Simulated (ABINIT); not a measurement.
# YN (F-43m) in ABINIT: further runs, part 2 of 2

ABINIT 10.8.3 (patched build). The steps go on from the part before.

### Step 4. Single point, PW91

Input file run.abi:

```
pp_dirpath "./"
pseudos "Y.GGA_PBE-JTH.xml, N.GGA_PBE-JTH.xml"

acell 3*1.0 Angstrom
rprim
     0.0000000000     2.6479930000     2.6479930000
     2.6479930000     0.0000000000     2.6479930000
     2.6479930000     2.6479930000     0.0000000000
ntypat 2
znucl 39 7
natom 2
typat 1 2
xred
     0.0000000000     0.0000000000     0.0000000000
     0.2500000000     0.2500000000     0.2500000000

ecut 31.0
pawecutdg 53.0
pawxcdev 0

kptopt 1
ngkpt 9 9 9
nshiftk 1
shiftk 0.0 0.0 0.0

ixc -109134

nband 12
occopt 3
tsmear 0.05 eV

nstep 100
tolvrs 1.0e-9

iomode 3
prtwf 0
prtden 0
prteig 0
prtebands 0
enunit 2
```

Potentials or basis: JTH PAW PBE v2.0.

Command:

```console
abinit run.abi > log 2>&1
```

run.abo:

```text
.Version 10.8.3 of ABINIT
 Symmetries : space group F-4 3 m (#216); Bravais cF (face-center cubic)
================================================================================
 Values of the parameters that define the memory need of the present run
     intxc =       0    ionmov =       0      iscf =      17    lmnmax =      18
     lnmax =       6     mgfft =      36  mpssoang =       3    mqgrid =    3001
     natom =       2  nloc_mem =       2    nspden =       1   nspinor =       1
    nsppol =       1      nsym =      24    n1xccc =       1    ntypat =       2
    occopt =       3   xclevel =       2
       mpw =        2081          nfft =       46656          nkpt =          35
 PAW method is used; the additional fine FFT grid is defined by:
   mgfftf=        48    nfftf =    110592
================================================================================
================================================================================

--------------------------------------------------------------------------------
------------- Echo of variables that govern the present computation ------------
--------------------------------------------------------------------------------
 -outvars: echo values of preprocessed input variables --------
            acell      1.8897261259E+00  1.8897261259E+00  1.8897261259E+00 Bohr
              amu      8.89058500E+01  1.40067400E+01
             ecut      3.10000000E+01 Hartree
           enunit           2
              ixc     -109134
         kptrlatt        9    0    0      0    9    0      0    0    9
          kptrlen      6.36902872E+01
            natom           2
            nband          12
            ngfft          36      36      36
          ngfftdg          48      48      48
             nkpt          35
            nstep         100
             nsym          24
           ntypat           2
           occopt           3
        pawecutdg      5.30000000E+01 Hartree
         pawxcdev           0
           prtden           0
        prtebands           0
           prteig           0
            prtwf           0
            rprim      0.0000000000E+00  2.6479930000E+00  2.6479930000E+00
                       2.6479930000E+00  0.0000000000E+00  2.6479930000E+00
                       2.6479930000E+00  2.6479930000E+00  0.0000000000E+00
          spgroup         216
           tolvrs      1.00000000E-09
           tsmear      1.83746611E-03 Hartree
            typat      1  2
           useylm           1
           xangst      0.0000000000E+00  0.0000000000E+00  0.0000000000E+00
                       1.3239965000E+00  1.3239965000E+00  1.3239965000E+00
            xcart      0.0000000000E+00  0.0000000000E+00  0.0000000000E+00
                       2.5019907767E+00  2.5019907767E+00  2.5019907767E+00
             xred      0.0000000000E+00  0.0000000000E+00  0.0000000000E+00
                       2.5000000000E-01  2.5000000000E-01  2.5000000000E-01
            znucl       39.00000    7.00000

================================================================================

 chkinp: Checking input parameters for consistency.

================================================================================
== DATASET  1 ==================================================================

--- !DatasetInfo
iteration_state: {dtset: 1, }
dimensions: {natom: 2, nkpt: 35, mband: 12, nsppol: 1, nspinor: 1, nspden: 1, mpw: 2081, }
cutoff_energies: {ecut:  31.0, pawecutdg:  53.0, }
electrons: {nelect:   1.60000000E+01, charge:   0.00000000E+00, occopt:   3.00000000E+00, tsmear:   1.83746611E-03, }
meta: {optdriver: 0, ionmov: 0, optcell: 0, iscf: 17, paral_kgb: 0, }
...

 Real(R)+Recip(G) space primitive vectors, cartesian coordinates (Bohr,Bohr^-1):
[... 91 lines left out ...]
- [ -3.49581295E-47,  -2.94273738E-30,   3.49581295E-47, ]
force_length_stats: {min:   2.94273738E-30, max:   2.94273738E-30, mean:   2.94273738E-30, }
...

 Integrated electronic density in atomic spheres:
 ------------------------------------------------
 Atom  Sphere_radius  Integrated_density
    1        2.22007          8.12505671
    2        1.20497          2.49330842

================================================================================

 ----iterations are completed or convergence reached----

 Mean square residual over all n,k,spin=   24.866E-08; max=  51.382E-06
 reduced coordinates (array xred) for    2 atoms
       0.000000000000      0.000000000000      0.000000000000
       0.250000000000      0.250000000000      0.250000000000
 rms dE/dt=  1.7003E-29; max dE/dt=  0.0000E+00; dE/dt below (all hartree)
    1      -0.000000000000      0.000000000000     -0.000000000000
    2       0.000000000000      0.000000000000      0.000000000000

 cartesian coordinates (angstrom) at end:
    1      0.00000000000000     0.00000000000000     0.00000000000000
    2      1.32399650000000     1.32399650000000     1.32399650000000

 cartesian forces (hartree/bohr) at end:
    1      0.00000000000000     0.00000000000000    -0.00000000000000
    2     -0.00000000000000    -0.00000000000000     0.00000000000000
 frms,max,avg= 1.6989902E-30 2.9427374E-30   0.000E+00  0.000E+00  0.000E+00 h/b

 cartesian forces (eV/Angstrom) at end:
    1      0.00000000000000     0.00000000000000    -0.00000000000000
    2     -0.00000000000000    -0.00000000000000     0.00000000000000
 frms,max,avg= 8.7365590E-29 1.5132164E-28   0.000E+00  0.000E+00  0.000E+00 e/A
 length scales=  1.889726125908  1.889726125908  1.889726125908 bohr
              =  1.000000000000  1.000000000000  1.000000000000 angstroms
 Fermi (or HOMO) energy (hartree) =   0.26815   Average Vxc (hartree)=  -0.36745
 Eigenvalues (hartree) for nkpt=  35  k points:
 kpt#   1, nband= 12, wtk=  0.00137, kpt=  0.0000  0.0000  0.0000 (reduced coord)
  -1.25543   -0.51569   -0.51569   -0.51569   -0.20518    0.17299    0.17299    0.17299
   0.30333    0.42661    0.42661    0.53948
      occupation numbers for kpt#   1
   2.00000    2.00000    2.00000    2.00000    2.00000    2.00000    2.00000    2.00000
   0.00000    0.00000    0.00000    0.00000
 prteigrs : prtvol=0 or 1, do not print more k-points.

 Fermi (or HOMO) energy (eV) =   7.29673   Average Vxc (eV)=  -9.99888
 Eigenvalues (   eV  ) for nkpt=  35  k points:
 kpt#   1, nband= 12, wtk=  0.00137, kpt=  0.0000  0.0000  0.0000 (reduced coord)
 -34.16196  -14.03274  -14.03274  -14.03274   -5.58320    4.70738    4.70738    4.70738
   8.25412   11.60863   11.60863   14.68011
 prteigrs : prtvol=0 or 1, do not print more k-points.

--- !EnergyTerms
iteration_state     : {dtset: 1, }
comment             : Components of total free energy in Hartree
kinetic             :  1.67692741000706E+01
hartree             :  9.75135827698318E+00
xc                  : -1.07849618109467E+01
Ewald energy        : -3.78500006170541E+01
psp_core            :  1.16051856322974E+00
local_psp           : -3.92362174549332E+01
PAW spherical_terms :  1.12686713576843E+01
internal            : -4.89213575849661E+01
'-kT*entropy'       : -1.88324002705646E-12
total_energy        : -4.89213575849680E+01
total_energy_eV     : -1.33121795692232E+03
...

--- !EnergyTermsDC
iteration_state     : {dtset: 1, }
comment             : '"Double-counting" decomposition of free energy'
band_energy         : -4.89798755716609E+00
Ewald energy        : -3.78500006170541E+01
psp_core            :  1.16051856322974E+00
xc_dc               : -9.73063302453505E+00
PAW spherical_terms :  2.39674006519370E+00
internal            : -4.89213625703318E+01
'-kT*entropy'       : -1.88324002705646E-12
total_energy_dc     : -4.89213625703336E+01
total_energy_dc_eV  : -1.33121809258103E+03
...

--- !EnergyTermsWithPAWCore
iteration_state     : {dtset: 1, }
comment             : 'Components of total free energy, including PAW core contributions'
Total energy        : -3.44090701059793E+03
Total energy DC     : -3.44090701558330E+03
Total energy (eV)   : -9.36318497018842E+04
Total energy DC (eV): -9.36318498375429E+04
...

 Cartesian components of stress tensor (hartree/bohr^3)
  sigma(1 1)=  5.03765226E-05  sigma(3 2)=  0.00000000E+00
  sigma(2 2)=  5.03765226E-05  sigma(3 1)=  0.00000000E+00
  sigma(3 3)=  5.03765226E-05  sigma(2 1)=  0.00000000E+00

-Cartesian components of stress tensor (GPa)         [Pressure= -1.4821E+00 GPa]
- sigma(1 1)=  1.48212847E+00  sigma(3 2)=  0.00000000E+00
- sigma(2 2)=  1.48212847E+00  sigma(3 1)=  0.00000000E+00
- sigma(3 3)=  1.48212847E+00  sigma(2 1)=  0.00000000E+00

== END DATASET(S) ==============================================================
================================================================================

 -outvars: echo values of variables after computation  --------
            acell      1.8897261259E+00  1.8897261259E+00  1.8897261259E+00 Bohr
           etotal     -4.8921362570E+01
            fcart      3.4958129539E-47  2.9427373797E-30 -3.4958129539E-47
                      -3.4958129539E-47 -2.9427373797E-30  3.4958129539E-47
            rprim      0.0000000000E+00  2.6479930000E+00  2.6479930000E+00
                       2.6479930000E+00  0.0000000000E+00  2.6479930000E+00
                       2.6479930000E+00  2.6479930000E+00  0.0000000000E+00
           strten      5.0376522616E-05  5.0376522616E-05  5.0376522616E-05
                       0.0000000000E+00  0.0000000000E+00  0.0000000000E+00
           xangst      0.0000000000E+00  0.0000000000E+00  0.0000000000E+00
                       1.3239965000E+00  1.3239965000E+00  1.3239965000E+00
             xred      0.0000000000E+00  0.0000000000E+00  0.0000000000E+00
                       2.5000000000E-01  2.5000000000E-01  2.5000000000E-01
 Calculation completed.
```

It took 35 s on 1 thread of Arm Neoverse V2, shared host; peak memory 0.14 GiB.

Results:

- Free energy: -1331.2181 eV
- Pressure: -1.5 GPa
- Band gap on the k mesh: 2.11 eV, indirect (least direct gap 2.33 eV)
- Valence electrons inside the program's atomic spheres: Y 8.13; N 2.49

Levels at points of the mesh, in eV from the valence-band top:
```
           k point  band 5  band 6  band 7  band 8  band 9  band 10  band 11  band 12
(0.00, 0.00, 0.00)  -11.73   -1.44   -1.44   -1.44    2.11     5.46     5.46     8.54
```

Caveat: the PAW data sets were made with another functional, which shifts forces and pressure a little; an odd mesh through Γ misses points on the zone boundary, where band edges often lie.

### Step 5. Single point, WC

run.abi: that of step 4 with these lines changed.

```diff
@@ -25,3 +25,3 @@
 
-ixc -109134
+ixc 23
```

Potentials or basis: JTH PAW PBE v2.0.

Command:

```console
abinit run.abi > log 2>&1
```

run.abo:

```text
.Version 10.8.3 of ABINIT
 Symmetries : space group F-4 3 m (#216); Bravais cF (face-center cubic)
================================================================================
 Values of the parameters that define the memory need of the present run
     intxc =       0    ionmov =       0      iscf =      17    lmnmax =      18
     lnmax =       6     mgfft =      36  mpssoang =       3    mqgrid =    3001
     natom =       2  nloc_mem =       2    nspden =       1   nspinor =       1
    nsppol =       1      nsym =      24    n1xccc =       1    ntypat =       2
    occopt =       3   xclevel =       2
       mpw =        2081          nfft =       46656          nkpt =          35
 PAW method is used; the additional fine FFT grid is defined by:
   mgfftf=        48    nfftf =    110592
================================================================================
================================================================================

--------------------------------------------------------------------------------
------------- Echo of variables that govern the present computation ------------
--------------------------------------------------------------------------------
 -outvars: echo values of preprocessed input variables --------
            acell      1.8897261259E+00  1.8897261259E+00  1.8897261259E+00 Bohr
              amu      8.89058500E+01  1.40067400E+01
             ecut      3.10000000E+01 Hartree
           enunit           2
              ixc          23
         kptrlatt        9    0    0      0    9    0      0    0    9
          kptrlen      6.36902872E+01
[... 217 lines left out ...]
PAW spherical_terms :  2.38575123932495E+00
internal            : -4.88555753015732E+01
'-kT*entropy'       : -5.28447210866355E-12
total_energy_dc     : -4.88555753015785E+01
total_energy_dc_eV  : -1.32942792980086E+03
...

--- !EnergyTermsWithPAWCore
iteration_state     : {dtset: 1, }
comment             : 'Components of total free energy, including PAW core contributions'
Total energy        : -3.43956075314827E+03
Total energy DC     : -3.43956075273331E+03
Total energy (eV)   : -9.35952161704348E+04
Total energy DC (eV): -9.35952161591433E+04
...

 Cartesian components of stress tensor (hartree/bohr^3)
  sigma(1 1)=  1.48063166E-04  sigma(3 2)=  0.00000000E+00
  sigma(2 2)=  1.48063166E-04  sigma(3 1)=  0.00000000E+00
  sigma(3 3)=  1.48063166E-04  sigma(2 1)=  0.00000000E+00

-Cartesian components of stress tensor (GPa)         [Pressure= -4.3562E+00 GPa]
- sigma(1 1)=  4.35616873E+00  sigma(3 2)=  0.00000000E+00
- sigma(2 2)=  4.35616873E+00  sigma(3 1)=  0.00000000E+00
- sigma(3 3)=  4.35616873E+00  sigma(2 1)=  0.00000000E+00

== END DATASET(S) ==============================================================
================================================================================

 -outvars: echo values of variables after computation  --------
            acell      1.8897261259E+00  1.8897261259E+00  1.8897261259E+00 Bohr
           etotal     -4.8855575302E+01
            fcart     -0.0000000000E+00 -0.0000000000E+00 -0.0000000000E+00
                      -0.0000000000E+00 -0.0000000000E+00 -0.0000000000E+00
            rprim      0.0000000000E+00  2.6479930000E+00  2.6479930000E+00
                       2.6479930000E+00  0.0000000000E+00  2.6479930000E+00
                       2.6479930000E+00  2.6479930000E+00  0.0000000000E+00
           strten      1.4806316560E-04  1.4806316560E-04  1.4806316560E-04
                       0.0000000000E+00  0.0000000000E+00  0.0000000000E+00
           xangst      0.0000000000E+00  0.0000000000E+00  0.0000000000E+00
                       1.3239965000E+00  1.3239965000E+00  1.3239965000E+00
             xred      0.0000000000E+00  0.0000000000E+00  0.0000000000E+00
                       2.5000000000E-01  2.5000000000E-01  2.5000000000E-01
 Calculation completed.
```

Run time: 27 s. Hardware: 1 thread of Arm Neoverse V2, shared host; peak memory 0.13 GiB.

Results:

```
Free energy                                           : -1329.4279 eV
Pressure                                              : -4.4 GPa
Band gap on the k mesh                                : 1.99 eV, indirect (least direct gap 2.25 eV)
Valence electrons inside the program's atomic spheres : Y 8.12; N 2.48
```

Caveat: the PAW data sets were made with another functional, which shifts forces and pressure a little; an odd mesh through Γ misses points on the zone boundary, where band edges often lie.

### Step 6. The runs side by side

| level | gap on the mesh (eV) | pressure (GPa) |
| --- | --- | --- |
| SCAN | 2.44 | 0.6 |
| revPBE | 2.17 | 0.5 |
| PW91 | 2.11 | -1.5 |
| WC | 1.99 | -4.4 |

Alike in all rows: task single point; potentials or basis JTH PAW PBE v2.0; no spin polarisation; cell as given; k mesh 9 × 9 × 9; cutoff (eV) 844; smearing fermi-dirac 0.05 eV.

On the cell as given the gap runs from 1.99 eV (WC) to 2.44 eV (SCAN). The pressure there spans -4.4 GPa (WC) to 0.6 GPa (SCAN); a positive pressure means that this level wants a larger cell, a negative one a smaller.

Caveats: the PAW data sets were made with another functional, which shifts forces and pressure a little; an odd mesh through Γ misses points on the zone boundary, where band edges often lie; totals of a meta-GGA on PAW files have another zero than those of a GGA (some runs).

Total energies depend on the potentials used, so only differences within one code and one set of settings carry meaning.
